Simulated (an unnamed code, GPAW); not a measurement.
# ZnAg$_{2}$SnS$_{4}$ with GLLB-SC from a Python script

These are simulated results from GPAW 26.7.0, not measurements. The cell began as a database structure and was relaxed with r2SCAN in plane waves (unnamed code). It may be hypothetical. All runs are without spin polarisation.

It is tetragonal, I-42m (No. 121); conventional cell a = 5.484 Å, c = 12.188 Å, 22.91 Å³ an atom. Zn is surrounded by 4 S at 2.35 Å; Ag is surrounded by 4 S at 2.55 Å; Sn is surrounded by 4 S at 2.43 Å; S is surrounded by 1 Zn at 2.35 Å and 1 Sn at 2.43 Å and 2 Ag at 2.55 Å.

GLLB-SC is a model potential. Its fundamental gap is the Kohn-Sham gap plus a derivative discontinuity, which the script evaluates at the band edges among the listed k points. Its total energy isn't variational and serves nothing here.

Input script:

```python
import json
from ase import Atoms
from gpaw import GPAW, PW, FermiDirac

atoms = Atoms(['Zn', 'Ag', 'Ag', 'Sn', 'S', 'S', 'S', 'S'],
              cell=[[-2.74222505, 2.74222505, 6.09389317], [2.74222505, -2.74222505, 6.09389317], [2.74222505, 2.74222505, -6.09389317]],
              scaled_positions=[[0.0, 0.0, 0.0], [0.75, 0.25, 0.5], [0.25, 0.75, 0.5], [0.5, 0.5, 0.0], [0.641199651, 0.129620423, 0.0], [0.129620423, 0.641199651, 0.0], [0.358800349, 0.358800349, 0.488420771], [0.870379577, 0.870379577, 0.511579229]],
              pbc=True)
calc = GPAW(mode=PW(400), xc='GLLBSC', kpts={'size': (4, 4, 4), 'gamma': True},
            occupations=FermiDirac(0.02), maxiter=100, legacy_gpaw=True, txt='gpaw.txt')
atoms.calc = calc
res = {'energy': atoms.get_potential_energy(force_consistent=True)}
res['electrons'] = calc.get_number_of_electrons()
res['k'] = calc.get_ibz_k_points().tolist()
res['levels'] = [calc.get_eigenvalues(kpt=i).tolist() for i in range(len(res['k']))]
points = [[0.0, 0.0, 0.0], [0.0, 0.0, 0.5], [0.25, 0.25, 0.25], [0.0, 0.5, 0.0], [0.5, 0.5, -0.5], [0.300624, 0.699376, -0.300624], [-0.300624, 0.300624, 0.300624], [-0.101248, 0.101248, 0.5], [0.5, 0.5, -0.101248]]
bands = calc.fixed_density(kpts=points, symmetry='off', nbands=round(res['electrons']) // 2 + 6, convergence={'bands': -2}, txt='bands.txt')
res['points'] = [bands.get_eigenvalues(kpt=i).tolist() for i in range(len(points))]
homo, lumo = bands.get_homo_lumo()
potential = calc.hamiltonian.xc.response.calculate_discontinuity_potential(homo, lumo)
res['discontinuity'] = bands.hamiltonian.xc.response.calculate_discontinuity(potential)
json.dump(res, open('results.json', 'w'))
print('free energy (eV):', round(res['energy'], 5))
```

Command: `python run.py`.

The log gpaw.txt, trimmed of paths, versions and times, then the last line on the terminal. An iter line gives the energy in eV and the logarithms of the changes of orbitals (plane waves alone) and density (c: converged):

```
___ ___ ___ _ _ _
 |   |   |_  | | | |

 | | | | | . | | | |

 |__ |  _|___|_____|  26.7.0
 |___|_|

Input parameters:
  kpts: {gamma: True,
         size: (4, 4, 4)}
  maxiter: 100
  mode: {ecut: 400.0,
         name: pw}
  occupations: {fixmagmom: False,
                name: fermi-dirac,
                width: 0.02}
  xc: GLLBSC

System changes: positions, numbers, cell, pbc, initial_charges, initial_magmoms

Initialize ...

species:
  Zn:
    name:    Zinc
    Z:       30.0
    valence: 12
    core:    18
    charge:  0.0  # [|e|]
    compensation charges:
      type: gauss
      rc: 0.37  # [Å]
      lmax: 2
    cutoffs:
      filter: 2.14  # [Å]
      core: 2.23  # [Å]
    projectors
    | kind |    occ | energy [eV] | rcut [Å] |

    |------|--------|-------------|----------|

    |   4s |  2.000 |      -8.797 |    1.286 |

    |   4p |  0.000 |      -3.452 |    1.270 |

    |   3d | 10.000 |     -13.837 |    1.180 |

    |    s |        |      18.415 |    1.286 |

    |    p |        |      23.759 |    1.270 |

    |    d |        |      13.374 |    1.180 |

    Using partial waves for Zn as LCAO basis

  Ag:
    name:    Silver
    Z:       47.0
    valence: 17
    core:    30
    charge:  0.0  # [|e|]
    compensation charges:
      type: gauss
      rc: 0.40  # [Å]
      lmax: 2
    cutoffs:
      filter: 2.35  # [Å]
      core: 2.19  # [Å]
    projectors
    | kind |    occ | energy [eV] | rcut [Å] |

    |------|--------|-------------|----------|

    |   5s |  1.000 |      -6.187 |    1.286 |

    |   4p |  6.000 |     -60.965 |    1.328 |

    |   5p |  0.000 |      -1.933 |    1.328 |

    |   4d | 10.000 |      -9.899 |    1.180 |

    |    s |        |      21.024 |    1.286 |

    |    d |        |      17.313 |    1.180 |

    Using partial waves for Ag as LCAO basis

  Sn:
    name:    Tin
    Z:       50.0
    valence: 14
    core:    36
    charge:  0.0  # [|e|]
    compensation charges:
      type: gauss
      rc: 0.38  # [Å]
      lmax: 2
    cutoffs:
      filter: 2.23  # [Å]
      core: 2.35  # [Å]
    projectors
    | kind |    occ | energy [eV] | rcut [Å] |

    |------|--------|-------------|----------|

    |   5s |  2.000 |     -11.581 |    1.201 |

    |   5p |  2.000 |      -5.035 |    1.270 |

    |   4d | 10.000 |     -27.256 |    1.185 |

    |    s |        |      15.630 |    1.201 |

    |    p |        |      22.176 |    1.270 |

    |    d |        |      -0.045 |    1.185 |

    Using partial waves for Sn as LCAO basis

  S:
    name:    Sulfur
    Z:       16.0
    valence: 6
    core:    10
    charge:  0.0  # [|e|]
    compensation charges:
      type: gauss
      rc: 0.24  # [Å]
      lmax: 2
    cutoffs:
      filter: 1.77  # [Å]
      core: 1.66  # [Å]
    projectors
    | kind |    occ | energy [eV] | rcut [Å] |

    |------|--------|-------------|----------|

    |   3s |  2.000 |     -20.260 |    0.974 |

    |   3p |  4.000 |     -10.120 |    0.979 |

    |    s |        |       6.952 |    0.974 |

    |    p |        |      17.091 |    0.979 |

    |    d |        |       0.000 |    0.900 |

    Using partial waves for S as LCAO basis

Reference energy: -549173.937891  # eV
[... 17 lines left out ...]
  (-1 -1 -1)  (-1 -1 -1)
  ( 0  0  1)  ( 0  0  1)
  ( 1  0  0)  ( 0  1  0)

64 k-points: 4 x 4 x 4 Monkhorst-Pack grid + [1/8,1/8,1/8]
13 k-points in the irreducible part of the Brillouin zone
       k-points in crystal coordinates                weights
   0:     0.00000000    0.00000000    0.00000000          1/64
   1:     0.25000000   -0.25000000    0.00000000          4/64
   2:     0.25000000   -0.25000000    0.25000000          4/64
   3:     0.25000000    0.00000000    0.00000000          8/64
   4:     0.25000000    0.25000000   -0.25000000          2/64
   5:     0.25000000    0.25000000    0.25000000          2/64
   6:     0.50000000    0.00000000    0.25000000          8/64
   7:     0.50000000    0.00000000    0.50000000          4/64
   8:     0.50000000    0.25000000    0.25000000         16/64
   9:     0.50000000    0.25000000    0.50000000          8/64
          ...
  12:     0.50000000    0.50000000    0.50000000          1/64

Wave functions: Plane wave expansion
  Cutoff energy: 400.000 eV
  Number of coefficients (min, max): 3300, 3368
  Pulay-stress correction: 0.000000 eV/Ang^3 (de/decut=0.000000)
  Using FFTW library
  ScaLapack parameters: grid=1x1, blocksize=None
  Wavefunction extrapolation:
    Improved wavefunction reuse through dual PAW basis

Occupation numbers: Fermi-Dirac:
  width: 0.0200  # eV

Eigensolver
   Davidson(niter=2)

Densities:
  Coarse grid: 35*35*35 grid
  Fine grid: 70*70*70 grid
  Total Charge: 0.000000

Density mixing:
  Method: separate
  Backend: msr1
  Linear mixing parameter: 0.05
  old densities: 10
  Width of damping distribution: 1.1
  Damping of long wavelength oscillations: 20

Hamiltonian:
  XC and Coulomb potentials evaluated on a 70*70*70 grid
  Using the GLLBSC Exchange-Correlation functional
  External potential:
    NoExternalPotential

XC parameters: GLLBSC functional being used consists of
  -----------------------------------------------------------------------
  | Weight | Module     | Description                                   |

  -----------------------------------------------------------------------
  |  1.000 | SCREENING  | GGA_X_PBE_SOL with 2 nearest neighbor stencil |

  |  1.000 | RESPONSE   | eps=0.0500 eV                                 |

  |  1.000 | XC         | GGA_C_PBE_SOL with 2 nearest neighbor stencil |

  -----------------------------------------------------------------------

Total number of cores used: 1

Number of atoms: 8
Number of atomic orbitals: 58
Number of bands in calculation: 55
Number of valence electrons: 84
Bands to converge: occupied

... initialized

Initializing position-dependent things.

Density initialized from atomic densities
Creating initial wave functions:
  55 bands from LCAO basis set
Positions:
   0 Zn     0.000000    0.000000    0.000000    ( 0.0000,  0.0000,  0.0000)
   1 Ag     0.000000    2.742225    3.046947    ( 0.0000,  0.0000,  0.0000)
   2 Ag     2.742225    0.000000    3.046947    ( 0.0000,  0.0000,  0.0000)
   3 Sn     0.000000    0.000000    6.093893    ( 0.0000,  0.0000,  0.0000)
   4 S     -1.402865    1.402865    4.697295    ( 0.0000,  0.0000,  0.0000)
   5 S      1.402865   -1.402865    4.697295    ( 0.0000,  0.0000,  0.0000)
   6 S      1.339360    1.339360    1.396598    ( 0.0000,  0.0000,  0.0000)
   7 S      1.402865    1.402865    7.490491    ( 0.0000,  0.0000,  0.0000)

Unit cell:
           periodic     x           y           z      points  spacing
  1. axis:    yes   -2.742225    2.742225    6.093893    35     0.1429
  2. axis:    yes    2.742225   -2.742225    6.093893    35     0.1429
  3. axis:    yes    2.742225    2.742225   -6.093893    35     0.1108

  Lengths:   7.223235   7.223235   7.223235
  Angles:  135.377299 135.377299  64.944524

Effective grid spacing dv^(1/3) = 0.1623

iter:   1   -37.084798
iter:   2   -35.448575   -0.89  -1.24
iter:   3   -33.934813   -1.26  -1.27
iter:   4   -32.362312   -1.83  -1.51
iter:   5   -32.493562   -2.93  -1.57
iter:   6   -32.351099   -2.35  -1.67
iter:   7   -32.300607   -3.55  -1.89
iter:   8   -32.407809   -3.05  -2.00
iter:   9   -32.486239   -3.56  -2.29
iter:  10   -32.524453   -4.10  -2.52
iter:  11   -32.610766   -3.68  -2.71
iter:  12   -32.607161   -4.90  -3.55
iter:  13   -32.605771c  -5.66  -3.40
iter:  14   -32.604765c  -6.65  -4.24c
iter:  15   -32.605331c  -6.92  -4.23c
iter:  16   -32.605123c  -8.21c -4.95c

Converged after 16 iterations.

Energy contributions relative to reference atoms: (reference = -549173.937891)

Kinetic:       +140.100296
Potential:     -130.799653
External:        +0.000000
XC:             -42.819064
Entropy (-ST):   -0.000000
Local:           +0.913298
SIC:             +0.000000
--------------------------
Free energy:    -32.605123
Extrapolated:   -32.605123

GLLBSC response reference energy: 2.95259 eV (from HOMO)

Showing only first 2 kpts
 Kpt  Band  Eigenvalues  Occupancy
  0    40      2.95271    2.00000
  0    41      2.95274    2.00000
  0    42      3.79935    0.00000
  0    43      6.17646    0.00000

  1    40      2.11510    2.00000
  1    41      2.84261    2.00000
  1    42      4.89368    0.00000
  1    43      6.60052    0.00000

Fermi level: 3.41986

Gap: 0.847 eV
Transition (v -> c):
  (s=0, k=0, n=41, [0.00, 0.00, 0.00]) -> (s=0, k=0, n=42, [0.00, 0.00, 0.00])
No difference between direct/indirect transitions

free energy (eV): -32.60512
```

The gap in the log is over the mesh alone; results.json adds the listed points. GLLB-SC gives a gap of 1.22 eV (0.847 eV Kohn-Sham over the listed points plus 0.371 eV discontinuity). On the same cell, plane-wave PBE (unnamed code, 6×6×6 k points and the special points) gives a gap of 0.30 eV and r2SCAN a gap of 0.67 eV; on shared hosts these took about 38 and 82 core-seconds on the 8-atom cell. Spin-orbit coupling, left out in all these runs, can cut or reorder the gap by tenths of an eV, up to about 1 eV with Pb or Bi.

Spin-orbit coupling is left out.
